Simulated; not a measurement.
## Computed properties of CaGaSiH

```yaml
crystal:
  lattice:
    - [4.09110, 0.00000, 0.00000]
    - [-2.04555, 3.54300, 0.00000]
    - [0.00000, 0.00000, 4.76280]
  atoms:
    - { symbol: Ca, position: [0.33333, 0.66667, 0.00000] }
    - { symbol: Ga, position: [0.00000, 0.00000, 0.55680] }
    - { symbol: Si, position: [0.66667, 0.33333, 0.43370] }
    - { symbol: H, position: [0.00000, 0.00000, 0.92500] }
```

Atom numbers follow the list: Ca1, Ga2, Si3, H4.

The cell is COD entry 4124017, as deposited and not checked against the literature; nothing was relaxed.

All numbers are computed: DFT, PBE, all-electron LAPW, scalar-relativistic; DFT, PBE, PAW with the program's default frozen-core files, scalar-relativistic; DFT, PBE, all-electron PAW with datasets made for the crystal, scalar-relativistic.

For LAPW: a Γ-centred 7×7×5 k mesh, Fermi–Dirac smearing of 0.03 eV, basis error target 0.5 meV/atom, no spin polarisation. PAW takes a cutoff of 420 eV at this cell. The crystal-made all-electron datasets (AE datasets) take a cutoff of 360 eV at this cell. The runs share mesh, smearing and spin set-up. Values come from LAPW unless marked.

```yaml
Band_gap: 0.27 eV, indirect from A (0, 0, 0.5) to M (0.5, 0, 0) (so small a gap may close at points that the mesh and path miss)
Stress_xx_yy_zz_compression_positive: 0.12, 0.12, 0.04 GPa
Löwdin_charges_with_0.28_e_of_the_cell_spilling_out_of_the_atomic_basis_so_their_sizes_and_signs_hang_on_that_basis: Ca1 1.73, Ga2 -0.50, Si3 -0.66, H4 -0.29 e
Smallest_direct_gap_on_the_path: 1.32 eV
Field_gradients_Vzz_crystal-made_datasets: Ca1 1.49 (η = 0.00), Ga2 6.42 (η = 0.00), Si3 -2.04 (η = 0.00), H4 0.31 (η = 0.00) in 10²¹ V/m²
Pressure_at_this_cell: 0.09 GPa
Volume_per_atom: 17.26 Å³
```

Problem. Predict this quantity. Largest force.

Solution. 0.00060 Ha/bohr on H4.

Problem. Bader charges (from the PAW run): what does the calculation give?

Solution. Ca1 +1.39, Ga2 +0.09, Si3 -0.89, H4 -0.58 e.

Timing: 3 timed runs behind this (inputs of 4 atoms) took 19 to 34 s of wall time each, on one thread (processor not recorded). The program was a development build.
